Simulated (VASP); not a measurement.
The system is TiPd.

```
Pd Ti
1.0
     2.81471    0.00000    0.00000
     0.00000    2.81471    0.00000
     0.00000    0.00000    3.86576
Pd Ti
1 1
Direct
  0.50000 0.50000 0.50000
  0.00000 0.00000 0.00000
```

The cell comes from a database or a generator and needn't be the stable form of this composition.

```yaml
Program: VASP 6.6.1
Task: relaxation of cell and atoms
Functional: revPBE
Potentials_or_basis: VASP PAW PBE potentials, release 64 (Pd, Ti_sv)
Cutoff: 600 eV
k_mesh: 9 × 9 × 7
Occupations: fermi-dirac, width 0.05 eV
Spin: no spin polarisation
```

At the start: pressure 5.8 GPa; volume 15.31 Å³/atom.

Question: Where does the relaxation end?

Answer: Over 6 steps the energy falls by 10.4 meV/atom and the volume is 15.88 Å³/atom (+3.7 %); space group P4/mmm (No. 123, to 0.05 Å).

Step by step:
```tsv
step	energy change (eV)	largest force (eV/Å)	pressure (GPa)	volume (Å³)
1	0.0000	0.0000	5.76	30.63
2	0.0047	0.0000	-5.61	33.13
3	-0.0200	0.0000	-0.08	31.78
4	-0.0200	0.0000	0.02	31.75
5	-0.0206	0.0000	0.04	31.76
6	-0.0209	0.0000	0.08	31.76
```

Final structure:
```yaml
crystal:
  lattice:
    - [2.86116, 0.00000, 0.00000]
    - [0.00000, 2.86116, 0.00000]
    - [0.00000, 0.00000, 3.88017]
  atoms:
    - { symbol: Pd, position: [0.50000, 0.50000, 0.50000] }
    - { symbol: Ti, position: [0.00000, 0.00000, 0.00000] }
```

Caveat: the PAW data sets were made with another functional, which shifts forces and pressure a little.

The revPBE cell relaxation behind this (2 atoms in its input) took 48 s on one MPI rank of Intel Xeon 6975P-C (Granite Rapids). Launch command: `mpirun -np 1 vasp_std > vasp.out`. The host was shared with other jobs, which can slow a run.
